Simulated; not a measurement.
Structure from Materials Project entry mp-73 (possibly hypothetical), not relaxed further.

Ti: DFT, r2SCAN, all-electron LAPW, non-relativistic. What sets it apart from a plain run of this crystal: no relativity.

Command: `dft run input.yaml --threads 1 --pin off --max-ram 2048MiB --backend cpu --events-out ev --progress --plain --runs-dir out` The run took 5.3 s on 1 thread of Intel(R) Xeon(R) 6975P-C (Granite Rapids), on a shared host.

```yaml
crystal:
  lattice:
    - [-1.6258179727, 1.6258179727, 1.6258179727]
    - [1.6258179727, -1.6258179727, 1.6258179727]
    - [1.6258179727, 1.6258179727, -1.6258179727]
  atoms:
    - { symbol: Ti, position: [0.0, 0.0, 0.0] }
kpoints:
  mp_grid: { grid: [18, 18, 18] }
  band_path:
    path:
      - [0.0, 0.0, 0.0]
      - [0.5, -0.5, 0.5]
      - [0.0, 0.0, 0.5]
      - [0.0, 0.0, 0.0]
      - [0.25, 0.25, 0.25]
      - [0.5, -0.5, 0.5]
      - [0.25, 0.25, 0.25]
      - [0.0, 0.0, 0.5]
    npoints: 5
scf:
  occupations: { method: fermi_dirac, width: 0.05 }
hamiltonian:
  xc: r2scan
  pseudopotentials:
    kind: all_electron
    lapw: { basis_error: 0.001 }
    relativity: none
output:
  forces: true
  stress: true
  eigenvalues: true
```

Output (standing set-up lines are left out):

```
LAPW: plane waves up to 7.814 Å⁻¹, error target 1.0e-3 eV per atom; Ti in spheres of 1.408 Å, 12 of its electrons in bands, Dirac shells []
Pseudopotential: Ti, LAPW, valence charge 12, Schrödinger's equation, point nucleus
Basis set: ecut = 232.65088858202185 eV, 141 PW (Γ), exchange–correlation at level 3
iter 1 solved again at ethr=7.60e-4 eV; its pass at ethr=1.00e-1 eV (dr2=9.12e-2 eV) is discarded
SCF iter   1: F=—  HF=-23116.228748 eV  |F-HF|=—  |Δ(HF+E_count)|=         —  Δρ=2.66e-2  dr2=9.20e-2  dr2_τ=5.43e-2  ethr=7.60e-4  ⟨swp⟩=2.8  Hψ=14160  notcnv=0
preconditioner: auto → none  [metal: Δε(μ)=0.005 eV  Ē_g=4.821 eV  σ=0.050 eV  W_gap=0.03  n_scr=0 (ndim 8)  ℏωp=17.9 eV  f_vac=0.000  D(μ)=2.15/eV (n_scr^D=42)]
iter 2 solved again at ethr=7.65e-7 eV; its pass at ethr=7.60e-4 eV (dr2=9.18e-5 eV) is discarded
SCF iter   2: F=—  HF=-23116.081791 eV  |F-HF|=—  |Δ(HF+E_count)|=   1.47e-1  Δρ=1.18e-3  dr2=9.13e-5  dr2_τ=9.23e-2  ethr=7.65e-7  ⟨swp⟩=3.1  Hψ=11007  notcnv=0
SCF iter   3: F=—  HF=-23116.078055 eV  |F-HF|=—  |Δ(HF+E_count)|=         —  Δρ=3.62e-3  dr2=1.72e-3  dr2_τ=6.24e-3  ethr=7.61e-7  ⟨swp⟩=3.3  Hψ=7181  notcnv=0
the basis was enlarged: its passes take 545.3 KiB over the memory plan, 1 of 1 planned eigensolver slots
SCF iter   4: F=—  HF=-23116.086191 eV  |F-HF|=—  |Δ(HF+E_count)|=   8.14e-3  Δρ=3.06e-4  dr2=1.17e-5  dr2_τ=6.44e-5  ethr=7.61e-7  ⟨swp⟩=3.0  Hψ=6245  notcnv=0
SCF iter   5: F=—  HF=-23116.086277 eV  |F-HF|=—  |Δ(HF+E_count)|=   8.59e-5  Δρ=6.03e-5  dr2=4.87e-7  dr2_τ=8.53e-7  ethr=9.73e-8  ⟨swp⟩=3.0  Hψ=6183  notcnv=0
SCF iter   6: F=-23116.086276 eV  HF=-23116.086276 eV  |F-HF|=7.55e-9  |Δ(HF+E_count)|=   5.30e-7  Δρ=5.18e-6  dr2=3.56e-9  dr2_τ=1.94e-8  ethr=4.06e-9  ⟨swp⟩=2.0  Hψ=5749  notcnv=0
SCF 1 converged in 6 iterations: F = -23116.086276 eV  dr2 = 3.56e-9
NSCF: frozen V_eff on 36 k-points
SCF converged after 6 iterations
Free energy (F): -23116.086276 eV
Harris-Foulkes:  -23116.086276 eV  (|F-HF|=7.55e-9)
Internal energy: -23116.069035 eV  (E = F + TS)
E sigma→0 (E₀):  -23116.077656 eV
Entropy (-TS):   -0.017242 eV (-17.242 meV/atom)
Fermi energy:    13.706794 eV
--- Per-component energies (eV) ---
  E_band       = -159.780466
  E_kinetic    = 23094.222305
  E_xc         = -1145.748231
  E_electrostatic = -45064.543109  (all electrons and nuclei)
  E_smearing   = -0.017242  (= −TS)
  E_closure    = 0.000000  (closes the sum)
  Σ components = -23116.086276   (vs F -23116.086276, Δ=0.00e0)
  Basis errors (estimates in eV, not in F): energy 1.8e-4 per atom: plane waves 1.2e-4 (5.8e-5 summed), levels above the bands 4.7e-74, relativity 0.0e0, radial functions 6.0e-5, core shells 7.7e-8; eigenvalues (radial functions only) 9.9e-7; not estimated: angular momenta, meshes, grids; target (lapw.basis_error) 1.0e-3; muffin-tin radii Ti 1.408 Å
--- Forces (eV/Å), atoms counted from 1 ---
  atom   1  Ti    -0.00000000    -0.00000000     0.00000000
  max |Σ_I F_I| component: 6.57e-31 eV/Å
--- Stress (GPa, compression-positive) ---
        0.291031       0.000000       0.000000
        0.000000       0.291031      -0.000000
        0.000000      -0.000000       0.291031
  P = ⅓ Tr σ = 0.2910 GPa (2.910 kbar)
--- Band table (eV; the first three rows and the last of 195) ---
  k-point 0: bands = ["-44.2417", "-19.7656", "-19.7656", "-19.7656", "7.4939", "14.8211", "14.8211", "14.8211", "16.6085", "16.6085"]
  k-point 1: bands = ["-44.2372", "-19.7885", "-19.7724", "-19.7657", "7.6047", "14.7691", "14.8058", "14.9004", "16.5469", "16.6113"]
  k-point 2: bands = ["-44.2242", "-19.8541", "-19.7922", "-19.7662", "7.9294", "14.6225", "14.7394", "15.1337", "16.4073", "16.6219"]
  k-point 194: bands = ["-43.9870", "-20.2571", "-20.2571", "-20.2571", "11.3994", "11.3994", "17.8106", "17.8106", "17.8106", "22.6610"]
```
